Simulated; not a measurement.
LaP:

```
CELL_PARAMETERS angstrom
0.00000 3.01250 3.01250
3.01250 0.00000 3.01250
3.01250 3.01250 0.00000
ATOMIC_POSITIONS crystal
La 0.00000 0.00000 0.00000
P 0.50000 0.50000 0.50000
```

| Property | Result |
| --- | --- |
| Program | unnamed code |
| Task | relaxation of cell and atoms |
| Functional | B3LYP |
| Potentials or basis | built-in PAW |
| Cutoff | 420 eV (not typed: the program's choice for these potentials) |
| k mesh | 4 × 4 × 4 |
| Occupations | fermi-dirac, width 0.05 eV |
| Spin | no spin polarisation |

At the start: volume 27.34 Å³/atom.

Task: Where does the relaxation end?

Result: It ends after 4 steps and the volume is 28.91 Å³/atom (+5.7 %); space group Fm-3m (No. 225, to 0.05 Å).

Step by step:
| step | energy change (eV) | largest force (eV/Å) | volume (Å³) |
| --- | --- | --- | --- |
| 1 | 0.0000 | 0.0000 | 54.68 |
| 2 | -0.0416 | 0.0000 | 58.15 |
| 3 | -0.0421 | 0.0000 | 57.82 |
| 4 | -0.0425 | 0.0000 | 57.82 |

Final structure:
```
La P
1.0
     0.00000    3.06915    3.06915
     3.06915    0.00000    3.06915
     3.06915    3.06915    0.00000
La P
1 1
Direct
  0.00000 0.00000 0.00000
  0.50000 0.50000 0.50000
```

Caveat: the k mesh is coarse (spacing up to 0.45 Å⁻¹), so the values aren't converged, least of all with exact exchange; the magnetic or orbital state may not be the lowest; the plane-wave basis is chosen anew once the cell has moved, so the energies of steps on either side of that aren't comparable; the PAW data sets come from PBE, with cores solved anew for the run's functional, which leaves a small shift of forces and pressure.

The B3LYP cell relaxation behind this (2 atoms in its input) took 64 s (wall time) on one NVIDIA H100 GPU, with 2 threads of AMD EPYC 7R13 (Zen 3). The host was shared, and the program was a development build.
